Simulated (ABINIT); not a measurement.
Input of an ABINIT 10.8.3 (patched build) run:

run.abi

```
pp_dirpath "./"
pseudos "Se.GGA_PBE-JTH.xml, Mg.GGA_PBE-JTH.xml"

acell 3*1.0 Angstrom
rprim
     4.2214672133     0.0000000000     0.0000000000
    -2.1107336067     3.6558978480     0.0000000000
     0.0000000000     0.0000000000     6.8167178300
ntypat 2
znucl 34 12
natom 4
typat 1 1 2 2
xred
     0.3268580000     0.6689670000     0.3751950000
     0.6594130000     0.3237580000     0.8712670000
     0.3278060000     0.6631080000     0.9973550000
     0.6715700000     0.3411810000     0.5009380000
chkprim 0
chksymtnons 0
tolsym 1.0e-6

ecut 19.0
pawecutdg 38.0

kptopt 1
ngkpt 7 7 4
nshiftk 1
shiftk 0.0 0.0 0.0

ixc 11

nband 20
occopt 3
tsmear 0.00183747

nstep 100
tolvrs 1.0e-9

iomode 3
prtwf 0
prtden 0
prteig 0
prtebands 0
prtvol 2
```

Potentials or basis: JTH PAW PBE v2.0.

Command:

```console
$ abinit run.abi > log 2>&1
```

(1) Estimate the largest force.

(2) What does it give for the pressure?

(3) Estimate the band gap on the k mesh.

Results:

(1) 0.349 eV/Å.

(2) 1.1 GPa.

(3) 2.67 eV, direct.

The PBE single point behind this (4 atoms in its input) took 2.7 min of wall time on one thread of Arm Neoverse V2. The host was shared, so the time is rough.
